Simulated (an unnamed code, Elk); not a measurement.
## Spin–orbit splittings in ZrRu

```yaml
crystal:
  lattice:
    - [3.25000, 0.00000, 0.00000]
    - [0.00000, 3.25000, 0.00000]
    - [0.00000, 0.00000, 3.25000]
  atoms:
    - { symbol: Zr, position: [0.50000, 0.50000, 0.50000] }
    - { symbol: Ru, position: [0.00000, 0.00000, 0.00000] }
```

Atoms are numbered in the order listed.

The cell is COD entry 1539013, as deposited and not checked against the literature; nothing was relaxed.

Levels of theory: DFT, PBE, all-electron APW+lo, Dirac cores, scalar-relativistic bands (Elk 11.2.3 with local patches); DFT, PBE, all-electron APW+lo, Dirac cores, scalar-relativistic bands with second-variational spin-orbit coupling (Elk 11.2.3 with local patches).

Settings: a Γ-centred 9×9×9 k mesh, Fermi–Dirac smearing of 0.0816 eV, R·Kmax = 8 on the mean sphere radius, lmax = 10, no spin polarisation; the unnamed code's LAPW agrees with Elk's plain run of this crystal in finding no gap (where the two part, Elk's levels and gaps are left out).

Levels between -4 and 3 eV, each run counted from its own valence-band top where it has a gap, else its Fermi level. Scalar levels are listed once for both spins; with the coupling every spinor state is counted. Levels near the edges of the range can cross them.

Task: At Γ (0.000, 0.000, 0.000) the scalar-relativistic levels are -1.57 (×3), 1.85 (×2). What are they with spin–orbit coupling?

Result: -1.64 (×4), -1.45 (×2), 1.85 (×4).

Task: At M (0.500, 0.500, 0.000) the scalar-relativistic levels are -3.06 (×2), 0.11, 0.70, 1.68 (×2), 2.51. What are they with spin–orbit coupling?

Result: -3.10 (×2), -3.03 (×2), 0.10 (×2), 0.69 (×2), 1.68 (×4), 2.51 (×2).

Task: At R (0.500, 0.500, 0.500) the scalar-relativistic levels are -2.64 (×3), -1.87 (×3), 0.18 (×2). What are they with spin–orbit coupling?

Result: -2.65 (×6), -1.99 (×2), -1.81 (×4), 0.18 (×4).

Wall-clock times with 2 atoms in the input: unnamed code, 49 s on one thread of Intel Xeon Platinum 8488C (Sapphire Rapids). The hosts were shared, and the unnamed code was a development build.
